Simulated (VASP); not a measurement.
A run of VASP 6.6.1 is set up as follows.

The input INCAR:

```
SYSTEM = TiSi
  ALGO = Fast
  EDIFF = 1E-6
  ENCUT = 520
  GGA = PS
  ISIF = 2
  ISMEAR = -1
  LASPH = .TRUE.
  LCHARG = .FALSE.
  LREAL = .FALSE.
  LWAVE = .FALSE.
  NELM = 100
  PREC = Accurate
  SIGMA = 0.05
```

File KPOINTS:

```
k-points
0
G
  7 10 10
  0 0 0
```

The input POSCAR:

```
TiSi
1.0
    3.7989490000      0.0000000000      0.0000000000
    0.0000000000      1.8066970000      2.1394810000
    0.0000000000     -1.8066970000      2.1394810000
Ti Si
1 1
Direct
    0.0000000000      0.0448360000      0.0448360000
    0.5000000000      0.5566640000      0.5566640000
```

Potentials or basis: VASP PAW PBE potentials, release 64 (Ti_sv, Si).

Run with:

```bash
$ cat potpaw_PBE.64/Ti_sv/POTCAR potpaw_PBE.64/Si/POTCAR > POTCAR
$ mpirun -np 1 vasp_std > vasp.out
```

Question: Estimate the largest force.

Answer: 0.042 eV/Å.

Question: What does it give for the band gap on the k mesh?

Answer: None (metal or under the smearing width).

Question: Estimate the pressure.

Answer: -4.4 GPa.

Stress tensor (GPa, compression positive):
```
-3.68  0.00  0.00
 0.00 -4.14  0.00
 0.00  0.00 -5.42
```

Caveat: the PAW data sets were made with another functional, which shifts forces and pressure a little.

Cost: the PBEsol single point behind this (2 atoms in its input) took 68 s of wall time on one MPI rank of Intel Xeon Platinum 8488C (Sapphire Rapids). The host was shared with other jobs.
